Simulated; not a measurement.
# NiI2 under changes of volume

One of the cells (28.618 Å³/atom); the others are scaled copies at fixed shape and fractional positions:

```
CELL_PARAMETERS angstrom
1.94600 1.12352 6.54467
-1.94600 1.12352 6.54467
0.00000 -2.24705 6.54467
ATOMIC_POSITIONS crystal
I 0.75000 0.75000 0.75000
I 0.25000 0.25000 0.25000
Ni 0.00000 0.00000 0.00000
```

```yaml
Program: an electronic-structure code
Functional: PBEsol
Potentials_or_basis: all-electron LAPW, scalar-relativistic
Cutoff: 243 eV (chosen from the basis error)
Basis_error_allowed: 0.001 eV/atom
k_mesh: 8 × 8 × 8
Occupations: fermi-dirac, width 0.05 eV
Spin: collinear spin, ferromagnetic start
Starting_moments: "[0.0, 0.0, 1.0] μB"
```

```tsv
volume (Å³/atom)	energy over the lowest point (meV/atom)	pressure (GPa)	moment (μB per cell)	largest force (eV/Å)
26.901	0.00	-1.2	1.82	0.788
27.473	?	?	?	?
28.046	13.82	-2.8	1.89	0.952
28.618	24.65	-3.4	1.92	1.023
29.191	37.72	-4.0	1.94	1.087
29.763	52.79	-4.5	1.96	1.146
30.335	69.64	-5.0	1.97	1.198
```

Question: What does the run at 27.473 Å³/atom give?

Answer: Energy over the lowest point 5.51 meV/atom; pressure -2.0 GPa; moment 1.86 μB per cell; largest force 0.874 eV/Å.

Worked out: A Birch-Murnaghan fit of order 3 (a polynomial in V^(-2/3)) to the other rows has its minimum at 26.22 Å³/atom, just outside them, with B0 = V·E''(V) = 46 GPa and B' = 4.2 at fixed shape and positions, which overstates the stiffness. It gives 5.50 meV/atom at 27.473 Å³/atom, against the run's 5.51, and -dE/dV = -1.9 GPa, against -2.0. A parabola through the other rows of the moment, of slope 0.0622 μB per Å³/atom there, gives 1.86 μB, against the run's 1.86.

Energies are extrapolated to zero smearing.

Caveats: forces of over 1 eV/Å show positions far from the minimum, so gaps and moduli don't describe the material at rest (some runs).

Time and hardware: 7 timed runs behind this (PBEsol single point; inputs of 3 atoms) took 26 to 32 s of wall time each (median 27 s), on 4 threads of AMD EPYC 7R13 (Zen 3). Launch command: `dft run input.yaml --threads 4 --pin off --max-ram 12288MiB --backend cpu --events-out ev --progress --plain --runs-dir out`. The hosts were shared, and the program was a development build.
